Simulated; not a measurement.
ZnO, DFT, LDA, PAW with the program's default frozen-core files, scalar-relativistic, run on 1 thread of Arm Neoverse V1 on a shared host.

The cell comes from COD entry 9004178, which wasn't checked; take it as a given geometry. The listed cell was then made from it by scaling, straining or moving an atom.

Command: `dft run input.yaml --threads 1 --pin off --max-ram 6144MiB --backend cpu --events-out ev --progress --plain --runs-dir out`

```yaml
crystal:
  lattice:
    - [3.2493987239, 0.0162469936, 0.0162469936]
    - [-1.6106290527, 2.8059383451, 0.0059468124]
    - [0.026019, 0.026019, 5.2038]
  atoms:
    - { symbol: Zn, position: [0.3333333333, 0.6666666667, 0.0] }
    - { symbol: Zn, position: [0.6666666667, 0.3333333333, 0.5] }
    - { symbol: O, position: [0.3333333333, 0.6666666667, 0.3821] }
    - { symbol: O, position: [0.6666666667, 0.3333333333, 0.8821] }
kpoints:
  mp_grid: { grid: [11, 11, 6] }
scf:
  occupations: { method: fermi_dirac, width: 0.02 }
hamiltonian:
  xc: lda
  pseudopotentials: { kind: paw }
output:
  forces: true
  stress: true
  eigenvalues: true
  efg: { contact_densities: true }
  write_density: true
  write_potential: true
  elf: true
  volumetric_format: npy
```

(1) How large is the problem that the program sets up?

(2) Estimate the wall time and the peak memory.

(3) And the same cell and mesh by crystal-made all-electron datasets, asked for forces, stress, eigenvalues, efg, on the same hardware?

## Answers

(1) 364 irreducible k-points, 949 plane waves at Γ, 22 bands.

(2) 45 s of wall time for 7 SCF iterations, with a peak of 0.63 GiB. Times on shared machines scatter by tens of per cent.

(3) 3.1 min, peak memory 2.6 GiB.
